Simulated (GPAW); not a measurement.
# TiH2 (I4/mmm) in GPAW: ts with PBE+TS

Aim: the ts of TiH2 with PBE+TS.

Program: GPAW 26.7.0. These are calculated values, not measurements. Logs are shortened: lines on timing, memory, paths and dates and some standing lists are left out, and cuts for length are marked. The log counts tension as positive stress, the text compression.

## (1) The structure

It takes space group I4/mmm (No. 139, tetragonal). Conventional cell: a = 3.193 Å, b = 3.193 Å, c = 4.267 Å, α = 90.00°, β = 90.00°, γ = 90.00°. Around Ti (site symmetry 4/mmm) lie 8 H at 1.92 Å. H (site symmetry -4m2) is surrounded by 4 Ti at 1.92 Å and 2 H at 2.13 Å.

## (2) Ts, PBE+TS

The input, run.py:

```python
import spglib
from ase import Atoms
from ase.calculators.vdwcorrection import vdWTkatchenko09prl
from ase.dft.bandgap import bandgap
from ase.io import read, write
from ase.units import GPa
from gpaw import GPAW, PW
from gpaw.analyse.hirshfeld import HirshfeldPartitioning
from gpaw.analyse.vdwradii import vdWradii
from gpaw.mpi import world

atoms = read('TiH2.cif')
cell, positions, numbers = spglib.find_primitive(
    (atoms.cell[:], atoms.get_scaled_positions(), atoms.numbers), symprec=1e-4)
atoms = Atoms(numbers, cell=cell, scaled_positions=positions, pbc=True)

calc = GPAW(mode=PW(600),
            xc='PBE',
            kpts={'size': (12, 12, 12), 'gamma': True},
            occupations={'name': 'fermi-dirac', 'width': 0.05},
            nbands=18,
            convergence={'density': 1e-05, 'energy': 1e-05},
            maxiter=150,
            legacy_gpaw=True,
            txt='gpaw.txt')
atoms.calc = calc
energy = atoms.get_potential_energy()
forces = atoms.get_forces()
stress = atoms.get_stress()
calc.write('gs.gpw')
write('result.traj', atoms)
print(f'Energy: {energy:.6f} eV')
print('Forces (eV/A):')
print(forces.round(4))
print('Stress (GPa):', (stress / GPa).round(3))
print('Fermi level:', round(calc.get_fermi_level(), 4), 'eV')
print(f'Gap: {bandgap(calc)[0]:.4f} eV, direct: {bandgap(calc, direct=True)[0]:.4f} eV')

hirshfeld = HirshfeldPartitioning(calc)
print('Hirshfeld volume ratios:', *hirshfeld.get_effective_volume_ratios().round(4))
atoms.calc = vdWTkatchenko09prl(hirshfeld, vdWradii(atoms.get_chemical_symbols(), 'PBE', world=world), Rmax=15.0, txt='-')
total = atoms.get_potential_energy()
print(f'Energy with TS dispersion: {total:.6f} eV, dispersion {total - energy:.6f} eV')
print('Forces with TS dispersion:', *atoms.get_forces().round(5).ravel())
```

The input, TiH2.cif:

```cif
data_TiH2
_cell_length_a 3.19300000
_cell_length_b 3.19300000
_cell_length_c 4.26700000
_cell_angle_alpha 90.00000000
_cell_angle_beta 90.00000000
_cell_angle_gamma 90.00000000
_space_group_name_H-M_alt 'I4/mmm'
_space_group_name_Hall '-I 4 2'
_space_group_IT_number 139
loop_
_space_group_symop_operation_xyz
'x,y,z'
'-x,-y,-z'
'-y,x,z'
'y,-x,-z'
'-x,-y,z'
'x,y,-z'
'y,-x,z'
'-y,x,-z'
'x,-y,-z'
'-x,y,z'
'-y,-x,-z'
'y,x,z'
'-x,y,-z'
'x,-y,z'
'y,x,-z'
'-y,-x,z'
'x+1/2,y+1/2,z+1/2'
'-x+1/2,-y+1/2,-z+1/2'
'-y+1/2,x+1/2,z+1/2'
'y+1/2,-x+1/2,-z+1/2'
'-x+1/2,-y+1/2,z+1/2'
'x+1/2,y+1/2,-z+1/2'
'y+1/2,-x+1/2,z+1/2'
'-y+1/2,x+1/2,-z+1/2'
'x+1/2,-y+1/2,-z+1/2'
'-x+1/2,y+1/2,z+1/2'
'-y+1/2,-x+1/2,-z+1/2'
'y+1/2,x+1/2,z+1/2'
'-x+1/2,y+1/2,-z+1/2'
'x+1/2,-y+1/2,z+1/2'
'y+1/2,x+1/2,-z+1/2'
'-y+1/2,-x+1/2,z+1/2'
loop_
_atom_site_label
_atom_site_type_symbol
_atom_site_symmetry_multiplicity
_atom_site_Wyckoff_symbol
_atom_site_fract_x
_atom_site_fract_y
_atom_site_fract_z
_atom_site_occupancy
Ti1 Ti 2 a 0.0000000000 0.0000000000 0.0000000000 1
H1 H 4 d 0.5000000000 0.0000000000 0.2500000000 1
```

Potentials or basis: GPAW PAW data sets (gpaw-data 1.2.1), pw.

Run with:

```console
OMP_NUM_THREADS=1 python run.py
```

gpaw.txt:

```text
___ ___ ___ _ _ _
 |   |   |_  | | | |
 | | | | | . | | | |
 |__ |  _|___|_____|  26.7.0
 |___|_|

Input parameters:
  convergence: {density: 1e-05,
                energy: 1e-05}
  kpts: {gamma: True,
         size: (12, 12, 12)}
  maxiter: 150
  mode: {ecut: 600.0,
         name: pw}
  nbands: 18
  occupations: {name: fermi-dirac,
                width: 0.05}
  xc: PBE

System changes: positions, numbers, cell, pbc, initial_charges, initial_magmoms

Initialize ...

species:
  Ti:
    name:    Titanium
    Z:       22.0
    valence: 12
    core:    10
    charge:  0.0  # [|e|]
    compensation charges:
      type: gauss
      rc: 0.38  # [Å]
      lmax: 2
    cutoffs:
      filter: 2.23  # [Å]
      core: 1.02  # [Å]
    projectors
    | kind |    occ | energy [eV] | rcut [Å] |
    |------|--------|-------------|----------|
    |   3s |  2.000 |     -62.623 |    1.270 |
    |   4s |  2.000 |      -4.466 |    1.270 |
    |   3p |  6.000 |     -38.862 |    1.058 |
    |   4p |  0.000 |      -1.466 |    1.058 |
    |   3d |  2.000 |      -4.258 |    1.058 |
    |    d |        |      22.953 |    1.058 |

    Using partial waves for Ti as LCAO basis

  H:
    name:    Hydrogen
    Z:       1.0
    valence: 1
    core:    0
    charge:  0.0  # [|e|]
    compensation charges:
      type: gauss
      rc: 0.15  # [Å]
      lmax: 2
    cutoffs:
      filter: 0.85  # [Å]
      core: 0.53  # [Å]
    projectors
    | kind |    occ | energy [eV] | rcut [Å] |
    |------|--------|-------------|----------|
    |   1s |  1.000 |      -6.494 |    0.476 |
    |    s |        |      20.717 |    0.476 |
    |    p |        |       0.000 |    0.476 |

    Using partial waves for H as LCAO basis

Reference energy: -23248.994606  # eV

Spin-paired calculation

Convergence criteria:
 Maximum [total energy] change in last 3 cyles: 1e-05 eV / valence electron
 Maximum integral of absolute [dens]ity change: 1e-05 electrons / valence electron
 Maximum integral of absolute [eigenst]ate change: 4e-08 eV^2 / valence electron
 Maximum number of scf [iter]ations: 150
 (Square brackets indicate name in SCF output, whereas a 'c' in
 the SCF output indicates the quantity has converged.)

Symmetries present (total): 16

  ( 1  1  1)  ( 1  1  1)  ( 1  0  0)  ( 1  0  0)  ( 0  1  0)  ( 0  1  0)
  ( 0  0 -1)  ( 0  0 -1)  ( 0  1  0)  ( 0  1  0)  ( 1  0  0)  ( 1  0  0)
  ( 0 -1  0)  (-1  0  0)  ( 0  0  1)  (-1 -1 -1)  ( 0  0  1)  (-1 -1 -1)

  ( 0  0  1)  ( 0  0  1)  ( 0  0 -1)  ( 0  0 -1)  ( 0 -1  0)  ( 0 -1  0)
  (-1 -1 -1)  (-1 -1 -1)  ( 1  1  1)  ( 1  1  1)  (-1  0  0)  (-1  0  0)
  ( 1  0  0)  ( 0  1  0)  ( 0 -1  0)  (-1  0  0)  ( 1  1  1)  ( 0  0 -1)

  (-1  0  0)  (-1  0  0)  (-1 -1 -1)  (-1 -1 -1)
  ( 0 -1  0)  ( 0 -1  0)  ( 0  0  1)  ( 0  0  1)
  ( 1  1  1)  ( 0  0 -1)  ( 1  0  0)  ( 0  1  0)

1728 k-points: 12 x 12 x 12 Monkhorst-Pack grid + [1/24,1/24,1/24]
163 k-points in the irreducible part of the Brillouin zone
       k-points in crystal coordinates                weights
   0:    -0.00000000   -0.00000000   -0.00000000          1/1728
   1:     0.08333333   -0.08333333   -0.00000000          4/1728
   2:     0.08333333   -0.08333333    0.08333333          4/1728
   3:     0.08333333   -0.00000000   -0.00000000          8/1728
   4:     0.08333333    0.08333333   -0.08333333          2/1728
   5:     0.16666667   -0.16666667   -0.00000000          4/1728
   6:     0.16666667   -0.16666667    0.08333333          8/1728
   7:     0.16666667   -0.16666667    0.16666667          4/1728
   8:     0.16666667   -0.08333333   -0.00000000         16/1728
   9:     0.16666667   -0.08333333    0.08333333          8/1728
          ...
 162:     0.50000000    0.50000000    0.50000000          1/1728

Wave functions: Plane wave expansion
  Cutoff energy: 600.000 eV
  Number of coefficients (min, max): 701, 744
  Pulay-stress correction: 0.000000 eV/Ang^3 (de/decut=0.000000)
  Using FFTW library
  ScaLapack parameters: grid=1x1, blocksize=None
  Wavefunction extrapolation:
    Improved wavefunction reuse through dual PAW basis

Occupation numbers: Fermi-Dirac:
  width: 0.0500  # eV

Eigensolver
   Davidson(niter=2)

Densities:
  Coarse grid: 18*18*18 grid
  Fine grid: 36*36*36 grid
  Total Charge: 0.000000

Density mixing:
  Method: separate
  Backend: msr1
  Linear mixing parameter: 0.05
  old densities: 10
  Width of damping distribution: 1.1
  Damping of long wavelength oscillations: 20

Hamiltonian:
  XC and Coulomb potentials evaluated on a 36*36*36 grid
  Using the PBE Exchange-Correlation functional
  External potential:
    NoExternalPotential

XC parameters: PBE with 2 nearest neighbor stencil

Number of atoms: 3
Number of atomic orbitals: 15
Number of bands in calculation: 18
Number of valence electrons: 14
Bands to converge: occupied

... initialized

Initializing position-dependent things.

Density initialized from atomic densities
Creating initial wave functions:
  15 bands from LCAO basis set
  3 bands from random numbers

        H
           H

       Ti

Atomic positions and initial magnetic moments

Positions:
   0 Ti     0.000000    0.000000    0.000000    ( 0.0000,  0.0000,  0.0000)
   1 H      1.596500    0.000000    1.066750    ( 0.0000,  0.0000,  0.0000)
   2 H      0.000000    1.596500    1.066750    ( 0.0000,  0.0000,  0.0000)

Unit cell:
           periodic     x           y           z      points  spacing
  1. axis:    yes   -1.596500    1.596500    2.133500    18     0.1420
  2. axis:    yes    1.596500   -1.596500    2.133500    18     0.1420
  3. axis:    yes    1.596500    1.596500   -2.133500    18     0.1254

  Lengths:   3.106356   3.106356   3.106356
  Angles:  118.145904 118.145904  93.242555

Effective grid spacing dv^(1/3) = 0.1551

iter:   1   -15.721491
iter:   2   -15.551727   -2.21  -1.14
iter:   3   -14.928471   -1.62  -1.17
iter:   4   -14.904328   -2.97  -1.88
iter:   5   -14.903607   -3.13  -2.03
iter:   6   -14.903730   -4.41  -2.89
iter:   7   -14.903714c  -5.39  -3.34
iter:   8   -14.903717c  -6.99  -3.99
iter:   9   -14.903716c  -7.90c -4.52
iter:  10   -14.903715c  -9.54c -5.30c

Converged after 10 iterations.

Dipole moment: (-0.000000, 0.000000, 0.000000) |e|*Ang

Energy contributions relative to reference atoms: (reference = -23248.994606)

Kinetic:        +13.003547
Potential:      -13.881156
External:        +0.000000
XC:             -14.020760
Entropy (-ST):   -0.011151
Local:           +0.000229
SIC:             +0.000000
--------------------------
Free energy:    -14.909291
Extrapolated:   -14.903715

Showing only first 2 kpts
 Kpt  Band  Eigenvalues  Occupancy
  0     5      7.61693    1.99806
  0     6      7.61694    1.99806
  0     7      7.90187    1.55009
  0     8      8.45459    0.00011

  1     5      6.31338    2.00000
  1     6      7.74041    1.97728
  1     7      7.99520    0.69523
  1     8      9.08557    0.00000

Fermi level: 7.96372

No gap
No difference between direct/indirect transitions

Forces in eV/Ang:
  0 Ti    0.00000   -0.00000   -0.00000
  1 H     0.00000    0.00000    0.00000
  2 H     0.00000    0.00000    0.00000

Stress tensor:
     0.007904     0.000000     0.000000
     0.000000     0.007904     0.000000
     0.000000     0.000000     0.009470
Writing to gs.gpw (mode='')
```

It took 30 s on 1 thread of AMD EPYC 9B14 (Zen 4), shared host; peak memory 0.26 GiB.

Results:

```
Free energy                : -15.9670 eV
Band gap on the k mesh     : none (metal or under the smearing width)
Dispersion energy per atom : -0.353 eV
```

Levels at points of the mesh, in eV from the Fermi level:
```tsv
k point	band 5	band 6	band 7	band 8	band 9	band 10
(0.00, 0.00, 0.00)	-10.52	-0.35	-0.35	-0.06	0.49	1.26
(0.50, 0.00, 0.50)	-7.29	-5.19	-0.37	0.07	2.18	2.36
(0.50, 0.50, 0.00)	-5.75	-5.50	-3.01	2.23	2.35	2.53
(0.50, 0.50, 0.50)	-6.26	-4.73	-2.93	2.34	2.41	2.41
```

Caveat: pairwise dispersion overbinds metals, which lowers pressure and volume.
